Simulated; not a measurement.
# Computed properties of Sn

```
Sn
1.0
     0.00000    3.28499    3.28499
     3.28499    0.00000    3.28499
     3.28499    3.28499    0.00000
Sn
2
Direct
  0.50000 0.50000 0.50000
  0.75000 0.75000 0.75000
```

Atom numbers follow the list: Sn1, Sn2.

Structure from Materials Project entry mp-117 (possibly hypothetical), not relaxed further.

No spin–orbit coupling, which matters for the heavy atoms here.

The calculation used DFT, r2SCAN, all-electron LAPW, scalar-relativistic.

Settings: a Γ-centred 9×9×9 k mesh, Fermi–Dirac smearing of 0.08 eV, basis error target 1 meV/atom, no spin polarisation.

```yaml
Volume_per_atom: 35.45 Å³
Pressure_at_this_cell: -0.4 kbar
```

Q: Give the computed value. Band gap.

A: None at this level of theory (metallic, semimetallic, or a small gap that the functional closes).

Q: Give the computed value. Density of states at the Fermi level (0.2 eV bin).

A: 0.01 states/eV per cell.

The run behind this (2 atoms in its input) needed 27 s of wall time on one thread of Arm Neoverse V1. The host was shared, so the time is rough. The program was a development build.
